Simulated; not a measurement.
The system is TaRu.

```
Ta Ru
1.0
     3.05300    0.00000    0.00000
     0.00000    3.05300    0.00000
     0.00000    0.00000    3.38900
Ta Ru
1 1
Direct
  0.50000 0.50000 0.50000
  0.00000 0.00000 0.00000
```

Base run:

* Program: an electronic-structure code
* Functional: PBEsol
* Potentials or basis: all-electron LAPW, scalar-relativistic
* Cutoff: 274 eV (chosen from the basis error)
* Basis error allowed: 0.001 eV/atom
* k mesh: 9 × 9 × 8
* Occupations: fermi-dirac, width 0.05 eV
* Spin: no spin polarisation

Its results: pressure -5.0 GPa.

Problem. The run is repeated on the same cell with these changes: potentials or basis from all-electron LAPW, scalar-relativistic to all-electron LAPW, non-relativistic. What comes out?

Solution. Pressure 4.8 GPa.

Caveats: relativity is left out, which matters for the heavier elements (some runs).

Wall time of the runs with 2 atoms in the input: PBEsol single point, 39 s on one thread of Arm Neoverse V2; PBEsol band structure, 55 s on one thread of Arm Neoverse V1. This isn't a like-for-like benchmark. The hosts were shared with other jobs. The program was a development build.
